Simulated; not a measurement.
# NbRh: one input, then a changed one

The geometry is COD entry 2310202, unchecked; take it as a test cell. The listed cell was then made from it by scaling, straining or moving an atom.

First run: DFT, PBE, PAW with the program's default frozen-core files, scalar-relativistic.

Command: `dft run input.yaml --threads 1 --pin off --max-ram 2048MiB --backend cpu --events-out ev --progress --plain --runs-dir out` The run took 9.1 s on 1 thread of Arm Neoverse V2, with other jobs on the host, peak memory 0.42 GiB.

```yaml
crystal:
  lattice:
    - [2.7868102803, 0.0, 0.0]
    - [0.0, 2.7868102803, 0.0]
    - [0.0, 0.0, 3.96136]
  atoms:
    - { symbol: Nb, position: [0.0, 0.0, 0.0] }
    - { symbol: Rh, position: [0.5, 0.5, 0.5] }
kpoints:
  mp_grid: { grid: [14, 14, 11] }
scf:
  occupations: { method: fermi_dirac, width: 0.05 }
hamiltonian:
  xc: pbe
  pseudopotentials: { kind: paw }
output:
  forces: true
  stress: true
  eigenvalues: true
  efg: { contact_densities: true }
  write_density: true
  write_potential: true
  elf: true
  volumetric_format: npy
```

Result: converged; pressure 7.07 GPa; no gap on the k mesh; 6 SCF iterations.

The input is then changed:

```diff
@@ -14,4 +14,5 @@
   xc: pbe
   pseudopotentials: { kind: paw }
+  dispersion: d4
 output:
   forces: true
```

Predict the outcome of the changed run.

It converged; pressure 1.51 GPa; no gap on the k mesh; 6 SCF iterations.
